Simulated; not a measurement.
The cell is COD entry 1528443, as deposited and not checked against the literature; nothing was relaxed.

GeP: DFT, PBE, PAW with the program's default frozen-core files, scalar-relativistic.

```yaml
crystal:
  lattice:
    - [-1.772, 1.772, 2.7905]
    - [1.772, -1.772, 2.7905]
    - [1.772, 1.772, -2.7905]
  atoms:
    - { symbol: Ge, position: [0.0, 0.0, 0.0] }
    - { symbol: P, position: [0.427, 0.427, 0.0] }
kpoints:
  mp_grid: { grid: [14, 14, 16] }
  band_path:
    path:
      - [0.0, 0.0, 0.0]
      - [0.0, 0.0, 0.5]
      - [0.25, 0.25, 0.25]
      - [0.0, 0.5, 0.0]
      - [0.0, 0.0, 0.0]
      - [0.5, 0.5, -0.5]
      - [0.3508099478, 0.6491900522, -0.3508099478]
      - [-0.3508099478, 0.3508099478, 0.3508099478]
      - [0.0, 0.0, 0.0]
    npoints: 8
scf:
  occupations: { method: fermi_dirac, width: 0.03 }
hamiltonian:
  xc: pbe
  pseudopotentials: { kind: paw }
output:
  forces: true
  stress: true
  eigenvalues: true
  efg: { contact_densities: true }
  populations: true
  bader: true
  dos: { projected: true, de: 0.2, e_range: [-14, 8] }
```

Output:

```
Warning: crystal.symmetry: narrowed to the stabiliser of the k-point mesh — unitary ops 8 → 2; excluded 6 operations that carry a point of the 14×14×16 mesh (shift [0, 0, 0]) off the mesh (the run samples exactly the mesh kpoints.mp_grid names, as under crystal.symmetry.detect: false, and its converged state has the mesh's symmetry, not the crystal's; ε∞, the Born charges and the force constants of a linear response (`dielectric:` by the response, `phonons.method: dfpt`) are averaged over those of the crystal's operations that the state keeps within a tolerance, where `mesh_tensors`, `unaveraged_element` or `gamma_mean_max_change_ev_ang2` stands beside them; a row that `dielectric.field_direction` solves alone is averaged likewise, with nothing beside; a Γ-centred mesh of equal divisions is mapped onto itself by every operation and keeps the whole group, as does a half-shifted one under kpoints.further_shifts: images)
Engine: dft
Pseudopotentials: kind: paw
Pseudopotential: Ge, paw, valence charge 14, recommended cutoff 420 eV (normal)
Pseudopotential: P, paw, valence charge 5, recommended cutoff 420 eV (normal)
Functional definition: PBE
  parameter kappa = 0.804
  parameter beta = 0.06672455060314922
  exchange = pbe_x(kappa = kappa, mu = beta*pi^2/3)
  correlation = pbe_c(beta = beta)
Crystal: 2 atoms, lattice volume = 35.049 Å³
Basis set: ecut = 420 eV, 673 PW (Γ), exchange–correlation on 54×54×54 points (8 copies of the dense FFT grid, shifted against one another)
Bands: 14, of which v1, the nominal top of the filled ones, is band 10 counted from 1 (9 counted from 0)
Symmetry: 2 space group operations
k-points: 849 of 3136 (time reversal used)
Non-local potential: Ge, projectors of the file, l = 0: 2, l = 1: 2, l = 2: 3, l = 3: 1
Non-local potential: P, projectors of the file, l = 0: 2, l = 1: 2, l = 2: 2
PAW form: soft (Blöchl's): semilocal exchange-correlation on the pseudo side does not see the compensation charge
PAW one-centre angular grid: Ge, 590 points (default); XC on 64 Gauss nodes
PAW one-centre angular grid: P, 110 points (default); XC on 64 Gauss nodes
Initial density: superposition of atomic densities (neutral atoms: chi_scale 0, normalization atom), corrected by the library's trained network
Initial wavefunctions: pseudopotential atomic-orbital guess
Functional: x = pbe(κ = 0.804, μ = 0.2195149727645171), c = pbe(β = 0.06672455060314922)
SCF iter   1: F=—  HF=-5050.575885 eV  |F-HF|=—  |Δ(HF+E_count)|=         —  Δρ=1.12e-3  dr2=2.22e-4  ethr=1.77e-3  ⟨swp⟩=6.2  Hψ=75457  notcnv=0
preconditioner: auto → Kerker (q_TF=auto, 2.464 Å⁻¹)  [metal: Δε(μ)=0.012 eV  Ē_g=20.844 eV  σ=0.030 eV  W_gap=0.10  n_scr=10 (ndim 8)  ℏωp=27.3 eV  f_vac=0.000  D(μ)=0.38/eV (n_scr^D=0)]
SCF iter   2: F=—  HF=-5050.575433 eV  |F-HF|=—  |Δ(HF+E_count)|=   4.52e-4  Δρ=7.86e-4  dr2=1.37e-4  ethr=1.17e-6  ⟨swp⟩=2.9  Hψ=29732  notcnv=0  defer=13
SCF iter   3: F=—  HF=-5050.575489 eV  |F-HF|=—  |Δ(HF+E_count)|=   5.58e-5  Δρ=3.21e-4  dr2=2.91e-5  ethr=7.23e-7  ⟨swp⟩=2.7  Hψ=18961  notcnv=0  defer=13
SCF iter   4: F=—  HF=-5050.575499 eV  |F-HF|=—  |Δ(HF+E_count)|=   1.01e-5  Δρ=1.37e-4  dr2=3.97e-6  ethr=1.53e-7  ⟨swp⟩=2.0  Hψ=15560  notcnv=0  defer=13
SCF iter   5: F=—  HF=-5050.575499 eV  |F-HF|=—  |Δ(HF+E_count)|=   1.23e-7  Δρ=7.83e-5  dr2=1.08e-6  ethr=2.09e-8  ⟨swp⟩=1.4  Hψ=12118  notcnv=0  defer=13
SCF iter   6: F=-5050.575499 eV  HF=-5050.575499 eV  |F-HF|=4.45e-8  |Δ(HF+E_count)|=   2.63e-7  Δρ=1.70e-5  dr2=6.30e-8  ethr=5.26e-10  ⟨swp⟩=5.3  Hψ=60528  notcnv=0
SCF 1 converged in 6 iterations: F = -5050.575499 eV  dr2 = 6.30e-8
  greatest PAW one-centre occupation: 0.998 electrons in one spin orbital (limit 2), on the Ge atom at site 0 (counted from 0), in its partial waves of l = 2
NSCF: frozen V_eff on 65 k-points
SCF converged after 6 iterations
Free energy (F): -5050.575499 eV
Harris-Foulkes:  -5050.575499 eV  (|F-HF|=4.45e-8)
Internal energy: -5050.574351 eV  (E = F + TS)
E sigma→0 (E₀):  -5050.574925 eV
Entropy (-TS):   -0.001148 eV (-0.574 meV/atom)
Fermi energy:    10.147681 eV
--- Per-component energies (eV) ---
  E_band       = -107.698257
  E_kinetic    = 181.793514
  E_local      = -2406.667526  (includes V_loc(G=0)·N_el)
  E_nonlocal   = 451.350882
  E_hartree    = 1054.968962
  E_xc         = -137.480486
  E_vxc        = -125.979659  (∫ρ·V_xc dr)
  E_paw        = -2588.021667  (= ΣΔE_a)
  E_vpaw       = -318.127245  (= ΣTr[D̂ρ^β])
  E_aug_tail   = 0.000321  (compensation charges beyond the density's cutoff)
  E_ewald      = -1606.518350
  E_smearing   = -0.001148  (= −TS)
  E_closure    = -0.000000  (closes the sum)
  Σ components = -5050.575499   (vs F -5050.575499, Δ=0.00e0)
--- Forces (eV/Å), atoms counted from 1 ---
  atom   1  Ge    -0.00065032    -0.00065032     0.01079202
  atom   2  P      0.00064978     0.00064978    -0.01078652
  max |Σ_I F_I| component: 5.50e-6 eV/Å
--- Stress (GPa, compression-positive) ---
        2.370318      -0.038788      -0.020885
       -0.038788       2.370318      -0.020885
       -0.020885      -0.020885       4.480509
  P = ⅓ Tr σ = 3.0737 GPa (30.737 kbar)
--- PAW observables at the nuclei: V_zz in 10²¹ V/m², potentials from the cell's mean, atoms counted from 1 ---
  atom   1  Ge V_zz =    -3.013406   η = 0.0358   by run symmetry: allowed
            electrostatic potential = -4323.128761 V   contact ρ = 210267.501990 e/Å³
  atom   2  P  V_zz =    -2.112163   η = 0.0493   by run symmetry: allowed
            electrostatic potential = -1496.675572 V   contact ρ = 16024.644389 e/Å³
--- Band table (eV; the first three rows and the last of 849) ---
  k-point 0: bands = ["-14.5692", "-14.5655", "-14.5637", "-14.5497", "-14.5493", "-4.2930", "8.8686", "8.8703", "8.9769", "9.3228", "14.2094", "14.9233", "14.9243", "15.6032"]
  k-point 1: bands = ["-14.5689", "-14.5661", "-14.5626", "-14.5497", "-14.5492", "-4.2080", "7.6664", "8.6657", "9.0964", "10.3634", "14.1589", "14.6987", "14.9170", "15.9615"]
  k-point 2: bands = ["-14.5694", "-14.5666", "-14.5596", "-14.5506", "-14.5478", "-3.9539", "6.5589", "8.1605", "8.6243", "11.8013", "13.6710", "14.1874", "14.5853", "16.7969"]
  k-point 848: bands = ["-14.5846", "-14.5689", "-14.5607", "-14.5347", "-14.5343", "-1.3062", "2.0136", "6.5616", "6.7546", "6.7562", "12.8373", "19.2801", "19.2806", "20.0808"]
--- Löwdin populations: 2 sites ---
  site symbol       q [e]
     0     Ge     13.8992
     1      P      5.0215
  spilling = 0.004170 (of n_electrons = 19.000000)
--- Bader charges: 2 sites ---
  site symbol  charge [e]  shift [e]
     0     Ge      0.6010     0.0020
     1      P     -0.6010     0.0020
  estimated error of the sums over rays = 4.0e-4 e
```

populations.tsv:

```
# site	symbol	l	j	q
# orbitals = lowdin
# n_electrons = 19.000000
# spilling = 0.004170
0	Ge	0_4S	-	1.517333
0	Ge	1_4P	-	2.384017
0	Ge	2_3D	-	9.997892
1	P	0_3S	-	1.525412
1	P	1_3P	-	3.496120
```

bader_charges.tsv:

```
# site	symbol	x_ang	y_ang	z_ang	partial_charge_e	electrons	volume_ang3	relative_density_drop	shared_charge_e	partial_wave_shift_e
# quadrature_error_electrons = 4.0e-4
0	Ge	0.0000	0.0000	0.0000	0.60100	31.39900	15.42	-	0.60100	0.00202
1	P	0.0000	0.0000	2.3831	-0.60100	15.60100	19.63	-	-0.60100	0.00202
```

Cost: the run behind this (2 atoms in its input) took 74 s (wall time) on one thread (processor not recorded). The program was a development build.
